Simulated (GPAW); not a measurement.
# TiAl3 (Pm-3m) in GPAW: further runs

Runs on TiAl3. Level: PBEsol. Tasks: relaxation of cell and atoms.

Program: GPAW 26.7.0. These are calculated values, not measurements. Logs are shortened: lines on timing, memory, paths and dates and some standing lists are left out, and cuts for length are marked. The log counts tension as positive stress, the text compression.

## Step 1: The crystal as given

Symmetry: Pm-3m, No. 221, cubic system. Conventional cell: a = 3.956 Å, b = 3.956 Å, c = 3.956 Å, α = 90.00°, β = 90.00°, γ = 90.00°. Around Ti (site symmetry m-3m) lie 12 Al at 2.80 Å. Al (site symmetry 4/mmm) has 4 Ti at 2.80 Å and 8 Al at 2.80 Å as nearest neighbours.

The cell comes from a database or a generator and needn't be the stable form of this composition.

## Step 2: Relaxation of cell and atoms, PBEsol, target pressure 5 GPa, at which the enthalpy is minimised

run.py

```python
from ase import Atoms
from ase.filters import FrechetCellFilter
from ase.io import write
from ase.optimize import BFGS
from ase.units import GPa
from gpaw import GPAW, PW, setup_paths

setup_paths.insert(0, '.')

atoms = Atoms(['Ti', 'Al', 'Al', 'Al'],
              cell=[[3.95567125, 0.0, 0.0],
                    [0.0, 3.95567125, 0.0],
                    [0.0, 0.0, 3.95567125]],
              scaled_positions=[[0.0, 0.0, 0.0],
                                [0.0, 0.5, 0.5],
                                [0.5, 0.0, 0.5],
                                [0.5, 0.5, 0.0]],
              pbc=True)

calc = GPAW(mode=PW(600),
            xc='PBEsol',
            kpts={'size': (7, 7, 7), 'gamma': True},
            occupations={'name': 'fermi-dirac', 'width': 0.05},
            nbands=23,
            convergence={'density': 1e-05, 'forces': 0.0001},
            maxiter=150,
            txt='gpaw.txt')
atoms.calc = calc
opt = BFGS(FrechetCellFilter(atoms, scalar_pressure=5 * GPa), trajectory='relax.traj', logfile='-')
done = opt.run(fmax=0.02, steps=60)
calc.write('gs.gpw')
write('result.traj', atoms)
print('Converged:', done)
print('Cell:', atoms.cell.cellpar().round(4))
print('Volume:', round(atoms.get_volume(), 4))
print(atoms.get_scaled_positions().round(5))
```

Potentials or basis: PAW data sets generated in the run's folder for this functional, pw.

Run with:

```console
> gpaw-setup -f PBEsol Al Ti
> OMP_NUM_THREADS=1 python run.py
```

gpaw.txt:

```text
__  _  _
 | _ |_)|_||  |
 |__||  | ||/\| - 26.7.0

Input parameters:
  mode=PW(ecut=600.0),
  convergence={'density': 1e-05, 'forces': 0.0001},
  kpts=MonkhorstPack(size=(7, 7, 7), gamma=True),
  maxiter=150,
  nbands=23,
  occupations=Occupations(name='fermi-dirac', width=0.05),
  xc=XC(name='PBEsol')

Diagonalizing LCAO Hamiltonian
Converting LCAO to pw mode
   .---------.
  /|         |
 * |         |
 | |         |
 |Al         |
 | .--Al-----.
 |/    Al   /
 Ti--------*

Atoms  # Å, Bohr magnetons
|   | symbol |        x |        y |        z |    initial magnetic moments |
|---|--------|----------|----------|----------|-----------------------------|
| 0 |     Ti | 0.000000 | 0.000000 | 0.000000 | ( 0.0000,  0.0000,  0.0000) |
| 1 |     Al | 0.000000 | 1.977836 | 1.977836 | ( 0.0000,  0.0000,  0.0000) |
| 2 |     Al | 1.977836 | 0.000000 | 1.977836 | ( 0.0000,  0.0000,  0.0000) |
| 3 |     Al | 1.977836 | 1.977836 | 0.000000 | ( 0.0000,  0.0000,  0.0000) |

Unit cell  # Å
| periodic |        x |        y |        z |  lengths |    angles |
|----------|----------|----------|----------|----------|-----------|
|      yes | 3.955671 | 0.000000 | 0.000000 | 3.955671 | 90.000000 |
|      yes | 0.000000 | 3.955671 | 0.000000 | 3.955671 | 90.000000 |
|      yes | 0.000000 | 0.000000 | 3.955671 | 3.955671 | 90.000000 |

Number of symmetries: 48
Symmetry operations  # r_c * U_cc + t_c -> r_c
|    | kind |            matrix            |
|----|------|------------------------------|
|  0 |  E   |  1, 0, 0,  0, 1, 0,  0, 0, 1 |
|  1 |  σ   |  1, 0, 0,  0, 1, 0,  0, 0,-1 |
|  2 |  σ   |  1, 0, 0,  0, 0, 1,  0, 1, 0 |
|  3 |  C4  |  1, 0, 0,  0, 0, 1,  0,-1, 0 |
|  4 |  C4  |  1, 0, 0,  0, 0,-1,  0, 1, 0 |
|  5 |  σ   |  1, 0, 0,  0, 0,-1,  0,-1, 0 |
|  6 |  σ   |  1, 0, 0,  0,-1, 0,  0, 0, 1 |
|  7 |  C2  |  1, 0, 0,  0,-1, 0,  0, 0,-1 |
|  8 |  σ   |  0, 1, 0,  1, 0, 0,  0, 0, 1 |
|  9 |  C2  |  0, 1, 0,  1, 0, 0,  0, 0,-1 |
| 10 |  C3  |  0, 1, 0,  0, 0, 1,  1, 0, 0 |
| 11 |  S6  |  0, 1, 0,  0, 0, 1, -1, 0, 0 |
| 12 |  S6  |  0, 1, 0,  0, 0,-1,  1, 0, 0 |
| 13 |  C3  |  0, 1, 0,  0, 0,-1, -1, 0, 0 |
[... 206 lines left out ...]
|          2 |       -24.713 |     2.000 |
|          3 |       -24.713 |     2.000 |
|          4 |        -2.421 |     2.000 |
|          5 |         5.298 |     2.000 |
|          6 |         5.298 |     2.000 |
|          7 |         6.236 |     2.000 |
[... 8 lines left out ...]
|         16 |        14.114 |     0.000 |
|         17 |        14.114 |     0.000 |
|        ... |               |           |
|         22 |        17.114 |     0.000 |

No gap
No difference between direct/indirect transitions

Stress tensor  # eV/Ang^3
|        x |        y |        z |
|----------|----------|----------|
| 0.002841 | 0.000000 | 0.000000 |
| 0.000000 | 0.002841 | 0.000000 |
| 0.000000 | 0.000000 | 0.002841 |

Forces  # eV/Ang
|       x |       y |       z |
|---------|---------|---------|
| 0.00000 | 0.00000 | 0.00000 |  # Ti   0
| 0.00000 | 0.00000 | 0.00000 |  # Al   1
| 0.00000 | 0.00000 | 0.00000 |  # Al   2
| 0.00000 | 0.00000 | 0.00000 |  # Al   3

Interpolating wave functions to new cell
   .---------.
  /|         |
 * |         |
 |Al         |
 | |  Al     |
 | .---------.
 |/    Al   /
 Ti--------*

Atoms  # Å, Bohr magnetons
|   | symbol |        x |        y |        z |    initial magnetic moments |
|---|--------|----------|----------|----------|-----------------------------|
| 0 |     Ti | 0.000000 | 0.000000 | 0.000000 | ( 0.0000,  0.0000,  0.0000) |
| 1 |     Al | 0.000000 | 1.974117 | 1.974117 | ( 0.0000,  0.0000,  0.0000) |
| 2 |     Al | 1.974117 | 0.000000 | 1.974117 | ( 0.0000,  0.0000,  0.0000) |
| 3 |     Al | 1.974117 | 1.974117 | 0.000000 | ( 0.0000,  0.0000,  0.0000) |

Unit cell  # Å
| periodic |        x |        y |        z |  lengths |    angles |
|----------|----------|----------|----------|----------|-----------|
|      yes | 3.948235 | 0.000000 | 0.000000 | 3.948235 | 90.000000 |
|      yes | 0.000000 | 3.948235 | 0.000000 | 3.948235 | 90.000000 |
|      yes | 0.000000 | 0.000000 | 3.948235 | 3.948235 | 90.000000 |

Number of symmetries: 48
Symmetry operations  # r_c * U_cc + t_c -> r_c
|    | kind |            matrix            |
|----|------|------------------------------|
|  0 |  E   |  1, 0, 0,  0, 1, 0,  0, 0, 1 |
|  1 |  σ   |  1, 0, 0,  0, 1, 0,  0, 0,-1 |
|  2 |  σ   |  1, 0, 0,  0, 0, 1,  0, 1, 0 |
|  3 |  C4  |  1, 0, 0,  0, 0, 1,  0,-1, 0 |
|  4 |  C4  |  1, 0, 0,  0, 0,-1,  0, 1, 0 |
|  5 |  σ   |  1, 0, 0,  0, 0,-1,  0,-1, 0 |
|  6 |  σ   |  1, 0, 0,  0,-1, 0,  0, 0, 1 |
|  7 |  C2  |  1, 0, 0,  0,-1, 0,  0, 0,-1 |
|  8 |  σ   |  0, 1, 0,  1, 0, 0,  0, 0, 1 |
|  9 |  C2  |  0, 1, 0,  1, 0, 0,  0, 0,-1 |
| 10 |  C3  |  0, 1, 0,  0, 0, 1,  1, 0, 0 |
| 11 |  S6  |  0, 1, 0,  0, 0, 1, -1, 0, 0 |
| 12 |  S6  |  0, 1, 0,  0, 0,-1,  1, 0, 0 |
| 13 |  C3  |  0, 1, 0,  0, 0,-1, -1, 0, 0 |
[... 224 lines left out ...]
No gap
No difference between direct/indirect transitions

Stress tensor  # eV/Ang^3
|         x |         y |         z |
|-----------|-----------|-----------|
| -0.001105 |  0.000000 |  0.000000 |
|  0.000000 | -0.001105 |  0.000000 |
|  0.000000 |  0.000000 | -0.001105 |

Forces  # eV/Ang
|       x |        y |       z |
|---------|----------|---------|
| 0.00000 |  0.00000 | 0.00000 |  # Ti   0
| 0.00000 |  0.00000 | 0.00000 |  # Al   1
| 0.00000 | -0.00000 | 0.00000 |  # Al   2
| 0.00000 |  0.00000 | 0.00000 |  # Al   3

Interpolating wave functions to new cell

         Al
            Al
              Al
       Ti

Atoms  # Å, Bohr magnetons
|   | symbol |         x |         y |         z |    initial magnetic moments |
|---|--------|-----------|-----------|-----------|-----------------------------|
| 0 |     Ti |  0.000000 | -0.000000 | -0.000000 | ( 0.0000,  0.0000,  0.0000) |
| 1 |     Al | -0.000000 |  1.947288 |  1.947288 | ( 0.0000,  0.0000,  0.0000) |
| 2 |     Al |  1.947288 |  0.000000 |  1.947288 | ( 0.0000,  0.0000,  0.0000) |
| 3 |     Al |  1.947288 |  1.947288 | -0.000000 | ( 0.0000,  0.0000,  0.0000) |

Unit cell  # Å
| periodic |        x |        y |        z |  lengths |    angles |
|----------|----------|----------|----------|----------|-----------|
|      yes | 3.894576 | 0.000000 | 0.000000 | 3.894576 | 90.000000 |
|      yes | 0.000000 | 3.894576 | 0.000000 | 3.894576 | 90.000000 |
|      yes | 0.000000 | 0.000000 | 3.894576 | 3.894576 | 90.000000 |

Number of symmetries: 48
Symmetry operations  # r_c * U_cc + t_c -> r_c
|    | kind |            matrix            |
|----|------|------------------------------|
|  0 |  E   |  1, 0, 0,  0, 1, 0,  0, 0, 1 |
|  1 |  σ   |  1, 0, 0,  0, 1, 0,  0, 0,-1 |
|  2 |  σ   |  1, 0, 0,  0, 0, 1,  0, 1, 0 |
|  3 |  C4  |  1, 0, 0,  0, 0, 1,  0,-1, 0 |
|  4 |  C4  |  1, 0, 0,  0, 0,-1,  0, 1, 0 |
|  5 |  σ   |  1, 0, 0,  0, 0,-1,  0,-1, 0 |
|  6 |  σ   |  1, 0, 0,  0,-1, 0,  0, 0, 1 |
|  7 |  C2  |  1, 0, 0,  0,-1, 0,  0, 0,-1 |
|  8 |  σ   |  0, 1, 0,  1, 0, 0,  0, 0, 1 |
|  9 |  C2  |  0, 1, 0,  1, 0, 0,  0, 0,-1 |
| 10 |  C3  |  0, 1, 0,  0, 0, 1,  1, 0, 0 |
| 11 |  S6  |  0, 1, 0,  0, 0, 1, -1, 0, 0 |
| 12 |  S6  |  0, 1, 0,  0, 0,-1,  1, 0, 0 |
| 13 |  C3  |  0, 1, 0,  0, 0,-1, -1, 0, 0 |
[... 224 lines left out ...]
No gap
No difference between direct/indirect transitions

Stress tensor  # eV/Ang^3
|         x |         y |         z |
|-----------|-----------|-----------|
| -0.032651 |  0.000000 |  0.000000 |
|  0.000000 | -0.032651 |  0.000000 |
|  0.000000 |  0.000000 | -0.032651 |

Forces  # eV/Ang
|        x |        y |       z |
|----------|----------|---------|
| -0.00000 |  0.00000 | 0.00000 |  # Ti   0
|  0.00000 |  0.00000 | 0.00000 |  # Al   1
|  0.00000 | -0.00000 | 0.00000 |  # Al   2
|  0.00000 |  0.00000 | 0.00000 |  # Al   3

Interpolating wave functions to new cell

         Al
            Al
              Al
       Ti

Atoms  # Å, Bohr magnetons
|   | symbol |         x |         y |         z |    initial magnetic moments |
|---|--------|-----------|-----------|-----------|-----------------------------|
| 0 |     Ti | -0.000000 | -0.000000 | -0.000000 | ( 0.0000,  0.0000,  0.0000) |
| 1 |     Al | -0.000000 |  1.948461 |  1.948461 | ( 0.0000,  0.0000,  0.0000) |
| 2 |     Al |  1.948461 |  0.000000 |  1.948461 | ( 0.0000,  0.0000,  0.0000) |
| 3 |     Al |  1.948461 |  1.948461 | -0.000000 | ( 0.0000,  0.0000,  0.0000) |

Unit cell  # Å
| periodic |        x |         y |         z |  lengths |    angles |
|----------|----------|-----------|-----------|----------|-----------|
|      yes | 3.896922 | -0.000000 | -0.000000 | 3.896922 | 90.000000 |
|      yes | 0.000000 |  3.896922 |  0.000000 | 3.896922 | 90.000000 |
|      yes | 0.000000 |  0.000000 |  3.896922 | 3.896922 | 90.000000 |

Number of symmetries: 48
Symmetry operations  # r_c * U_cc + t_c -> r_c
|    | kind |            matrix            |
|----|------|------------------------------|
|  0 |  E   |  1, 0, 0,  0, 1, 0,  0, 0, 1 |
|  1 |  σ   |  1, 0, 0,  0, 1, 0,  0, 0,-1 |
|  2 |  σ   |  1, 0, 0,  0, 0, 1,  0, 1, 0 |
|  3 |  C4  |  1, 0, 0,  0, 0, 1,  0,-1, 0 |
|  4 |  C4  |  1, 0, 0,  0, 0,-1,  0, 1, 0 |
|  5 |  σ   |  1, 0, 0,  0, 0,-1,  0,-1, 0 |
|  6 |  σ   |  1, 0, 0,  0,-1, 0,  0, 0, 1 |
|  7 |  C2  |  1, 0, 0,  0,-1, 0,  0, 0,-1 |
|  8 |  σ   |  0, 1, 0,  1, 0, 0,  0, 0, 1 |
|  9 |  C2  |  0, 1, 0,  1, 0, 0,  0, 0,-1 |
| 10 |  C3  |  0, 1, 0,  0, 0, 1,  1, 0, 0 |
| 11 |  S6  |  0, 1, 0,  0, 0, 1, -1, 0, 0 |
| 12 |  S6  |  0, 1, 0,  0, 0,-1,  1, 0, 0 |
| 13 |  C3  |  0, 1, 0,  0, 0,-1, -1, 0, 0 |
| 14 |  C4  |  0, 1, 0, -1, 0, 0,  0, 0, 1 |
| 15 |  S4  |  0, 1, 0, -1, 0, 0,  0, 0,-1 |
| 16 |  C3  |  0, 0, 1,  1, 0, 0,  0, 1, 0 |
| 17 |  S6  |  0, 0, 1,  1, 0, 0,  0,-1, 0 |
| 18 |  σ   |  0, 0, 1,  0, 1, 0,  1, 0, 0 |
| 19 |  C4  |  0, 0, 1,  0, 1, 0, -1, 0, 0 |
| 20 |  C2  |  0, 0, 1,  0,-1, 0,  1, 0, 0 |
| 21 |  S4  |  0, 0, 1,  0,-1, 0, -1, 0, 0 |
[... 215 lines left out ...]
No gap
No difference between direct/indirect transitions

Stress tensor  # eV/Ang^3
|         x |         y |         z |
|-----------|-----------|-----------|
| -0.031152 | -0.000000 |  0.000000 |
| -0.000000 | -0.031152 |  0.000000 |
|  0.000000 |  0.000000 | -0.031152 |

Forces  # eV/Ang
|        x |        y |       z |
|----------|----------|---------|
| -0.00000 | -0.00000 | 0.00000 |  # Ti   0
| -0.00000 | -0.00000 | 0.00000 |  # Al   1
|  0.00000 |  0.00000 | 0.00000 |  # Al   2
|  0.00000 |  0.00000 | 0.00000 |  # Al   3

# Writing to gs.gpw (mode='')
```

Run time: 55 s. Hardware: 1 thread of Arm Neoverse V2, shared host; peak memory 0.22 GiB.

Results:

```
Free energy                                            : -20.9010 eV
Relaxed volume                                         : 14.79 Å³/atom
Relaxed cell                                           : a = 3.897 Å, b = 3.897 Å, c = 3.897 Å, α = 90.00°, β = 90.00°, γ = 90.00°
Space group after relaxing (to 0.05 Å)                 : Pm-3m (No. 221)
Energy change on relaxing (the enthalpy is what falls) : +10.2 meV/atom
Ionic steps                                            : 4
Pressure after relaxing                                : 5.0 GPa
Band gap on the k mesh                                 : none (metal or under the smearing width)
```

Step by step:
| step | energy change (eV) | largest force (eV/Å) | pressure (GPa) | volume (Å³) |
| --- | --- | --- | --- | --- |
| 1 | 0.0000 | 0.0000 | -0.46 | 61.90 |
| 2 | 0.0002 | 0.0000 | 0.18 | 61.55 |
| 3 | 0.0442 | 0.0000 | 5.23 | 59.07 |
| 4 | 0.0406 | 0.0000 | 4.99 | 59.18 |

Final structure:
```
Ti Al
1.0
     3.89692    0.00000    0.00000
     0.00000    3.89692    0.00000
     0.00000    0.00000    3.89692
Ti Al
1 3
Direct
  0.00000 0.00000 0.00000
  0.00000 0.50000 0.50000
  0.50000 0.00000 0.50000
  0.50000 0.50000 0.00000
```

Caveat: the real-space grid changes only in steps as the cell moves.

## Step 3: Relaxation of cell and atoms, PBEsol, target pressure 10 GPa, at which the enthalpy is minimised

run.py, as its differences from that of step 2:

```diff
@@ -28,3 +28,3 @@
 atoms.calc = calc
-opt = BFGS(FrechetCellFilter(atoms, scalar_pressure=5 * GPa), trajectory='relax.traj', logfile='-')
+opt = BFGS(FrechetCellFilter(atoms, scalar_pressure=10 * GPa), trajectory='relax.traj', logfile='-')
 done = opt.run(fmax=0.02, steps=60)
```

Potentials or basis: PAW data sets generated in the run's folder for this functional, pw.

Run with:

```console
> gpaw-setup -f PBEsol Al Ti
> OMP_NUM_THREADS=1 python run.py
```

It took 58 s on 1 thread of Arm Neoverse V2, shared host; peak memory 0.2 GiB.

The run converged. Its results:

| Property | Result |
| --- | --- |
| Free energy | -20.8033 eV |
| Relaxed volume | 14.29 Å³/atom |
| Relaxed cell | a = 3.852 Å, b = 3.852 Å, c = 3.852 Å, α = 90.00°, β = 90.00°, γ = 90.00° |
| Space group after relaxing (to 0.05 Å) | Pm-3m (No. 221) |
| Energy change on relaxing (the enthalpy is what falls) | +34.5 meV/atom |
| Ionic steps | 4 |
| Pressure after relaxing | 10.0 GPa |
| Band gap on the k mesh | none (metal or under the smearing width) |

Step by step:
```csv
step,energy change (eV),largest force (eV/Å),pressure (GPa),volume (Å³)
1,0.0000,0.0000,-0.46,61.90
2,0.0016,0.0000,0.77,61.23
3,0.1586,0.0000,10.79,56.83
4,0.1379,0.0000,9.95,57.14
```

Final structure:
```yaml
crystal:
  lattice:
    - [3.85168, 0.00000, 0.00000]
    - [0.00000, 3.85168, 0.00000]
    - [0.00000, 0.00000, 3.85168]
  atoms:
    - { symbol: Ti, position: [0.00000, 0.00000, 0.00000] }
    - { symbol: Al, position: [0.00000, 0.50000, 0.50000] }
    - { symbol: Al, position: [0.50000, 0.00000, 0.50000] }
    - { symbol: Al, position: [0.50000, 0.50000, 0.00000] }
```

Levels at points of the mesh, in eV from the Fermi level:
| k point | band 6 | band 7 | band 8 | band 9 | band 10 | band 11 | band 12 | band 13 | band 14 | band 15 |
| --- | --- | --- | --- | --- | --- | --- | --- | --- | --- | --- |
| (0.00, 0.00, 0.00) | -3.37 | -3.37 | -2.31 | -2.31 | -2.31 | 0.07 | 0.07 | 0.07 | 0.56 | 4.65 |

Caveat: the real-space grid changes only in steps as the cell moves.
